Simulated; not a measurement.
# TePb (Fm-3m): notebook

Aim: see how the results for TePb move with the level of theory and the settings. Levels: PBE, PBEsol. Tasks: band structure, single point, equation of state.

All numbers are computed with an electronic-structure code; they aren't measurements. Logs are shortened: lines on timing, memory, paths and dates and some standing lists are left out, and cuts for length are marked.

**The experiment to reproduce.**

A printed reference work, monograph reports, for a bulk crystal of TePb at 4.2 K: band gap 0.19 eV (direct).

How close the calculation comes is told below.

**1. The structure**

The structure is cubic, space group Fm-3m (No. 225). The conventional cell has a = 6.462 Å, b = 6.462 Å, c = 6.462 Å, α = 90.00°, β = 90.00°, γ = 90.00°. Pb (site symmetry m-3m) is surrounded by 6 Te at 3.23 Å. Around Te (site symmetry m-3m) lie 6 Pb at 3.23 Å.

**2. Band structure, PBE**

input.yaml reads:

```yaml
crystal:
  lattice:
    - [0.0, 3.231, 3.231]
    - [3.231, 0.0, 3.231]
    - [3.231, 3.231, 0.0]
  atoms:
    - { symbol: Pb, position: [0.0, 0.0, 0.0] }
    - { symbol: Te, position: [0.5, 0.5, 0.5] }
hamiltonian:
  xc: pbe
  pseudopotentials: { kind: paw, source: dft }
kpoints:
  mp_grid: { grid: [7, 7, 7] }
  band_path:
    path:
      - [[0.0, 0.0, 0.0], [0.5, 0.0, 0.5], [0.5, 0.25, 0.75], [0.375, 0.375, 0.75], [0.0, 0.0, 0.0], [0.5, 0.5, 0.5], [0.625, 0.25, 0.625], [0.5, 0.25, 0.75], [0.5, 0.5, 0.5], [0.375, 0.375, 0.75]]
      - [[0.625, 0.25, 0.625], [0.5, 0.0, 0.5]]
    npoints: 14
scf:
  occupations: { method: fermi_dirac, width: 0.05 }
  n_extra_bands: 6
output:
  forces: true
  stress: true
  eigenvalues: true
  fatbands: false
```

Potentials or basis: built-in PAW earlier set.

Run with:

```console
dft run input.yaml --threads 2 --pin off --max-ram 5120MiB --backend cpu --events-out ev --progress --plain --runs-dir out
```

What it wrote:

```text
Warning: RAYON_NUM_THREADS=2 ignored (pool sized by the plan → 2); use --threads N
scf.n_extra_bands = 6 over 19 filled bands (N_el = 38.0): the run solves 25 bands
Engine: dft, aarch64-unknown-linux-gnu
Pseudopotentials: kind: paw
Pseudopotential: Pb, paw, valence charge 22, recommended cutoff 580 eV (normal), Pb.paw
Pseudopotential: Te, paw, valence charge 16, recommended cutoff 640 eV (normal), Te.paw
Functional definition: PBE
  parameter kappa = 0.804
  parameter beta = 0.06672455060314922
  exchange = pbe_x(kappa = kappa, mu = beta*pi^2/3)
  correlation = pbe_c(beta = beta)
Crystal: 2 atoms, lattice volume = 67.459 Å³
Basis set: ecut = 640 eV, 2445 PW (Γ), exchange–correlation on 80×80×80 points (8 copies of the dense FFT grid, shifted against one another)
Bands: 25, of which v1, the nominal top of the filled ones, is band 19 counted from 1 (18 counted from 0)
Symmetry: 48 space group operations
Space group: Fm-3m (ITA 225), of the structure as read, at distance tolerance 4.1e-5 Å
k-points: 20 of 343
Non-local potential: Pb, projectors of the file, l = 0: 3, l = 1: 3, l = 2: 3, l = 3: 2
Non-local potential: Te, projectors of the file, l = 0: 2, l = 1: 2, l = 2: 3, l = 3: 2
PAW form: soft (Blöchl's): semilocal exchange-correlation on the pseudo side does not see the compensation charge
PAW one-centre angular grid: Pb, 590 points (default); XC on 64 Gauss nodes
PAW one-centre angular grid: Te, 590 points (default); XC on 64 Gauss nodes
Initial density: superposition of atomic densities (chi_scale 0.1, normalization cell, long waves kept (reshape's long-wave potential 0.00 eV rms))
Initial wavefunctions: pseudopotential atomic-orbital guess
Functional: x = pbe(κ = 0.804, μ = 0.2195149727645171), c = pbe(β = 0.06672455060314922)
SCF iter   1: F=—  HF=-22276.760375 eV  |F-HF|=—  |Δ(HF+E_count)|=         —  Δρ=2.79e-2  dr2=1.47e0  ethr=3.10e-3  ⟨swp⟩=6.5  Hψ=2330  notcnv=0  defer=1
preconditioner: auto → none  [insulator: Δε(μ)=1.230 eV  Ē_g=15.687 eV  σ=0.050 eV  W_gap=1.00  n_scr=14 (ndim 8)  ℏωp=20.2 eV  f_vac=0.014  D(μ)=0.00/eV (n_scr^D=0)  ε∞_Penn≈2.7]
SCF iter   2: F=—  HF=-22276.305731 eV  |F-HF|=—  |Δ(HF+E_count)|=   4.55e-1  Δρ=1.12e-2  dr2=1.22e-1  ethr=3.10e-3  ⟨swp⟩=3.0  Hψ=1022  notcnv=0  defer=33
SCF iter   3: F=—  HF=-22276.265883 eV  |F-HF|=—  |Δ(HF+E_count)|=   3.98e-2  Δρ=3.58e-3  dr2=7.49e-3  ethr=3.21e-4  ⟨swp⟩=4.2  Hψ=1149  notcnv=0  defer=28
SCF iter   4: F=—  HF=-22276.267840 eV  |F-HF|=—  |Δ(HF+E_count)|=   1.96e-3  Δρ=6.20e-4  dr2=2.51e-4  ethr=1.97e-5  ⟨swp⟩=3.0  Hψ=870  notcnv=0  defer=28
SCF iter   5: F=—  HF=-22276.267881 eV  |F-HF|=—  |Δ(HF+E_count)|=   4.11e-5  Δρ=1.60e-4  dr2=1.94e-5  ethr=6.61e-7  ⟨swp⟩=2.8  Hψ=813  notcnv=0  defer=28
SCF iter   6: F=—  HF=-22276.267874 eV  |F-HF|=—  |Δ(HF+E_count)|=   6.97e-6  Δρ=3.00e-5  dr2=9.32e-7  ethr=5.11e-8  ⟨swp⟩=2.0  Hψ=727  notcnv=0  defer=28
SCF iter   7: F=-22276.267874 eV  HF=-22276.267874 eV  |F-HF|=2.88e-8  |Δ(HF+E_count)|=   4.27e-9  Δρ=7.64e-6  dr2=5.81e-8  ethr=2.63e-10  ⟨swp⟩=12.5  Hψ=2939  notcnv=0
SCF 1 converged in 7 iterations: F = -22276.267874 eV  dr2 = 5.81e-8
NSCF: frozen V_eff on 142 k-points
SCF converged after 7 iterations
Free energy (F): -22276.267874 eV
Harris-Foulkes:  -22276.267874 eV  (|F-HF|=2.88e-8)
Internal energy: -22276.267871 eV  (E = F + TS)
E sigma→0 (E₀):  -22276.267873 eV
Entropy (-TS):   -0.000002 eV (-0.001 meV/atom)
Fermi energy:    10.448799 eV
--- Per-component energies (eV) ---
  E_band       = -961.707086
  E_kinetic    = 1369.203101
  E_local      = -6990.569347  (includes V_loc(G=0)·N_el)
  E_nonlocal   = 894.655662
  E_hartree    = 2461.256587
  E_xc         = -646.725036
  E_vxc        = -483.487796  (∫ρ·V_xc dr)
  E_paw        = -14729.139184  (= ΣΔE_a)
  E_vpaw       = -674.016942  (= ΣTr[D̂ρ^β])
  E_aug_tail   = 0.000172  (compensation charges beyond the density's cutoff)
  E_ewald      = -4634.949826
  E_smearing   = -0.000002  (= −TS)
  E_closure    = -0.000000  (closes the sum)
  Σ components = -22276.267874   (vs F -22276.267874, Δ=0.00e0)
--- Forces (eV/Å), atoms counted from 1 ---
  atom   1  Pb    -0.00000000     0.00000000     0.00000000
  atom   2  Te     0.00000000     0.00000000    -0.00000000
  max |Σ_I F_I| component: 3.09e-28 eV/Å
--- Stress (GPa, compression-positive) ---
        2.145626       0.000000       0.000000
        0.000000       2.145626       0.000000
        0.000000      -0.000000       2.145626
  P = ⅓ Tr σ = 2.1456 GPa (21.456 kbar)
--- Band table (eV; the first three rows and the last of 20) ---
  k-point 0: bands = ["-129.4020", "-71.1251", "-71.1251", "-71.1251", "-26.1042", "-26.1042", "-26.0986", "-26.0986", "-26.0986", "-6.6848", "-6.6848", "-6.6762", "-6.6762", "-6.6762", "-1.9850", "4.4446", "8.6901", "8.6901", "8.6901", "14.1228", "14.1228", "14.1228", "15.8578", "15.8578", "15.8578"]
  k-point 1: bands = ["-129.4020", "-71.1251", "-71.1251", "-71.1251", "-26.1041", "-26.1041", "-26.0986", "-26.0985", "-26.0985", "-6.6874", "-6.6874", "-6.6757", "-6.6734", "-6.6734", "-1.8107", "3.8882", "8.7423", "8.7423", "8.9964", "13.1742", "13.3834", "13.3834", "15.6895", "16.2389", "16.2389"]
  k-point 2: bands = ["-129.4019", "-71.1251", "-71.1251", "-71.1251", "-26.1041", "-26.1041", "-26.0984", "-26.0983", "-26.0983", "-6.6943", "-6.6943", "-6.6748", "-6.6660", "-6.6660", "-1.3183", "2.7197", "8.9029", "8.9029", "9.5074", "11.8652", "12.2234", "12.2234", "16.2418", "17.2711", "17.2711"]
  k-point 19: bands = ["-129.4019", "-71.1251", "-71.1251", "-71.1251", "-26.1043", "-26.1039", "-26.0984", "-26.0982", "-26.0978", "-6.7279", "-6.6875", "-6.6719", "-6.6649", "-6.6520", "-0.1845", "2.0072", "6.1409", "6.7696", "9.3601", "11.9867", "14.7506", "15.5576", "16.1809", "17.3701", "20.4122"]
```

Run time: 5 s. Hardware: 2 threads of Arm Neoverse V2, shared host; peak memory 0.47 GiB.

Results:

| Quantity | Value |
| --- | --- |
| Free energy | -22276.2679 eV |
| Pressure | 2.1 GPa |
| Band gap along the path | 0.73 eV, direct |

Levels at the corners of the path, in eV from the Fermi level:
```tsv
point	band 15	band 16	band 17	band 18	band 19	band 20	band 21	band 22	band 23	band 24
Γ	-12.43	-6.00	-1.76	-1.76	-1.76	3.67	3.67	3.67	5.41	5.41
X	-10.75	-7.70	-4.91	-3.21	-3.21	2.89	5.07	5.07	6.30	9.85
W	-10.60	-8.39	-4.20	-4.20	-0.77	1.27	4.82	4.82	6.45	6.45
K	-10.66	-8.37	-4.53	-2.71	-2.49	3.17	3.38	4.73	5.54	8.48
Γ	-12.43	-6.00	-1.76	-1.76	-1.76	3.67	3.67	3.67	5.41	5.41
L	-11.00	-8.99	-1.30	-1.30	-0.41	0.33	0.87	0.87	7.97	8.88
U	-10.66	-8.37	-4.53	-2.71	-2.49	3.17	3.38	4.73	5.54	8.48
W	-10.60	-8.39	-4.20	-4.20	-0.77	1.27	4.82	4.82	6.45	6.45
L	-11.00	-8.99	-1.30	-1.30	-0.41	0.33	0.87	0.87	7.97	8.88
K	-10.66	-8.37	-4.53	-2.71	-2.49	3.17	3.38	4.73	5.54	8.48
U	-10.66	-8.37	-4.53	-2.71	-2.49	3.17	3.38	4.73	5.54	8.48
X	-10.75	-7.70	-4.91	-3.21	-3.21	2.89	5.07	5.07	6.30	9.85
```

Caveat: this odd mesh misses L, where the gap lies, so gap, dielectric constants and Born charges aren't listed; spin-orbit coupling is left out, which moves the levels of the heavy elements.

**3. Single point, PBE, 31.71 Å³/atom (volume scaled by 0.94)**

input.yaml reads:

```yaml
crystal:
  lattice:
    - [0.0, 3.1650427173, 3.1650427173]
    - [3.1650427173, 0.0, 3.1650427173]
    - [3.1650427173, 3.1650427173, 0.0]
  atoms:
    - { symbol: Pb, position: [0.0, 0.0, 0.0] }
    - { symbol: Te, position: [0.5, 0.5, 0.5] }
hamiltonian:
  xc: pbe
  pseudopotentials: { kind: nc, accuracy: standard }
kpoints:
  mp_grid: { grid: [7, 7, 7] }
scf:
  occupations: { method: fermi_dirac, width: 0.05 }
output:
  forces: true
  stress: true
  eigenvalues: true
```

Potentials or basis: PseudoDojo standard (PBE files).

Run with:

```console
dft run input.yaml --threads 2 --pin off --max-ram 5120MiB --backend cpu --events-out ev --progress --plain --runs-dir out
```

What it wrote:

```text
Warning: RAYON_NUM_THREADS=2 ignored (pool sized by the plan → 2); use --threads N
[... 1 set-up line as earlier in the session ...]
Pseudopotentials: kind: nc
Pseudopotential: Pb, nc, valence charge 14, recommended cutoff 850 eV (normal), Pb.nc.paw (PseudoDojo's, or run here from an input of PseudoDojo's; its table is named by hamiltonian.pseudopotentials.accuracy)
Pseudopotential: Te, nc, valence charge 16, recommended cutoff 1120 eV (normal), Te.nc.paw (PseudoDojo's, or run here from an input of PseudoDojo's; its table is named by hamiltonian.pseudopotentials.accuracy)
[... 5 set-up lines as earlier in the session ...]
Crystal: 2 atoms, lattice volume = 63.412 Å³
Basis set: ecut = 1120 eV, 5329 PW (Γ), exchange–correlation on 100×100×100 points (8 copies of the dense FFT grid, shifted against one another)
Bands: 19, of which v1, the nominal top of the filled ones, is band 15 counted from 1 (14 counted from 0)
[... 1 set-up line as earlier in the session ...]
Space group: Fm-3m (ITA 225), of the structure as read, at distance tolerance 4.0e-5 Å
k-points: 20 of 343
Non-local potential: Pb, projectors of the file, l = 0: 3, l = 1: 2, l = 2: 2, l = 3: 1
Non-local potential: Te, projectors of the file, l = 0: 3, l = 1: 2, l = 2: 2, l = 3: 2
[... 3 set-up lines as earlier in the session ...]
SCF iter   1: F=—  HF=-4754.069845 eV  |F-HF|=—  |Δ(HF+E_count)|=         —  Δρ=2.38e-2  dr2=1.01e0  ethr=3.10e-3  ⟨swp⟩=5.5  Hψ=1940  notcnv=0
preconditioner: auto → none  [insulator: Δε(μ)=1.047 eV  Ē_g=14.468 eV  σ=0.050 eV  W_gap=1.00  n_scr=14 (ndim 8)  ℏωp=20.9 eV  f_vac=0.000  D(μ)=0.00/eV (n_scr^D=0)  ε∞_Penn≈3.1]
SCF iter   2: F=—  HF=-4753.741733 eV  |F-HF|=—  |Δ(HF+E_count)|=   3.28e-1  Δρ=7.41e-3  dr2=4.62e-2  ethr=3.10e-3  ⟨swp⟩=3.0  Hψ=787  notcnv=0
SCF iter   3: F=—  HF=-4753.733392 eV  |F-HF|=—  |Δ(HF+E_count)|=   8.34e-3  Δρ=3.41e-3  dr2=5.51e-3  ethr=1.54e-4  ⟨swp⟩=2.7  Hψ=625  notcnv=0
SCF iter   4: F=—  HF=-4753.735358 eV  |F-HF|=—  |Δ(HF+E_count)|=   1.97e-3  Δρ=1.15e-3  dr2=5.32e-4  ethr=1.84e-5  ⟨swp⟩=2.5  Hψ=620  notcnv=0
SCF iter   5: F=—  HF=-4753.735192 eV  |F-HF|=—  |Δ(HF+E_count)|=   1.67e-4  Δρ=4.57e-4  dr2=5.97e-5  ethr=1.77e-6  ⟨swp⟩=2.0  Hψ=520  notcnv=0
SCF iter   6: F=—  HF=-4753.735090 eV  |F-HF|=—  |Δ(HF+E_count)|=   1.02e-4  Δρ=6.24e-4  dr2=1.19e-4  ethr=1.99e-7  ⟨swp⟩=2.0  Hψ=680  notcnv=0
SCF iter   7: F=-4753.735031 eV  HF=-4753.735031 eV  |F-HF|=5.21e-9  |Δ(HF+E_count)|=   5.87e-5  Δρ=1.07e-5  dr2=4.01e-8  ethr=3.33e-10  ⟨swp⟩=6.8  Hψ=2379  notcnv=0
SCF 1 converged in 7 iterations: F = -4753.735031 eV  dr2 = 4.01e-8
SCF converged after 7 iterations
Free energy (F): -4753.735031 eV
Harris-Foulkes:  -4753.735031 eV  (|F-HF|=5.21e-9)
Internal energy: -4753.735025 eV  (E = F + TS)
E sigma→0 (E₀):  -4753.735028 eV
Entropy (-TS):   -0.000005 eV (-0.003 meV/atom)
Fermi energy:    10.435075 eV
--- Per-component energies (eV) ---
  E_band       = -281.848712
  E_kinetic    = 2490.744541
  E_local      = -3130.073604  (includes V_loc(G=0)·N_el)
  E_nonlocal   = -1080.044073
  E_hartree    = 1078.436987
  E_xc         = -1200.426866
  E_vxc        = -719.340658  (∫ρ·V_xc dr)
  E_ewald      = -2912.372010
  E_smearing   = -0.000005  (= −TS)
  E_closure    = -0.000000  (closes the sum)
  Σ components = -4753.735031   (vs F -4753.735031, Δ=0.00e0)
--- Forces (eV/Å), atoms counted from 1 ---
  atom   1  Pb    -0.00000000     0.00000000    -0.00000000
  atom   2  Te     0.00000000    -0.00000000    -0.00000000
  max |Σ_I F_I| component: 1.96e-28 eV/Å
--- Stress (GPa, compression-positive) ---
        5.379418      -0.000000      -0.000000
       -0.000000       5.379418       0.000000
       -0.000000      -0.000000       5.379418
  P = ⅓ Tr σ = 5.3794 GPa (53.794 kbar)
--- Band table (eV; the first three rows and the last of 20) ---
  k-point 0: bands = ["-26.3707", "-26.3707", "-26.3649", "-26.3649", "-26.3649", "-6.7500", "-6.7500", "-6.7390", "-6.7390", "-6.7390", "-2.4776", "4.6406", "8.4892", "8.4892", "8.4892", "14.2193", "14.2193", "14.2193", "15.7618"]
  k-point 1: bands = ["-26.3706", "-26.3706", "-26.3649", "-26.3648", "-26.3648", "-6.7536", "-6.7536", "-6.7385", "-6.7354", "-6.7354", "-2.2878", "3.9562", "8.5462", "8.5462", "8.8925", "13.2141", "13.4109", "13.4109", "15.5788"]
  k-point 2: bands = ["-26.3705", "-26.3705", "-26.3647", "-26.3645", "-26.3645", "-6.7630", "-6.7630", "-6.7377", "-6.7259", "-6.7259", "-1.7475", "2.5952", "8.7222", "8.7222", "9.5000", "11.8524", "12.1673", "12.1673", "16.1887"]
  k-point 19: bands = ["-26.3708", "-26.3702", "-26.3646", "-26.3643", "-26.3638", "-6.8103", "-6.7545", "-6.7338", "-6.7247", "-6.7078", "-0.4283", "1.7886", "5.7246", "6.4144", "9.2697", "11.9840", "14.8099", "15.6737", "16.2714"]
```

Wall time 2 s (2 threads of Arm Neoverse V2, shared host); peak memory 0.42 GiB.

What came out:

```yaml
Free_energy: -4753.7350 eV
Pressure: 5.4 GPa
```

Caveat: this odd mesh misses L, where the gap lies, so gap, dielectric constants and Born charges aren't listed.

(Continued in part 2 of 2.)
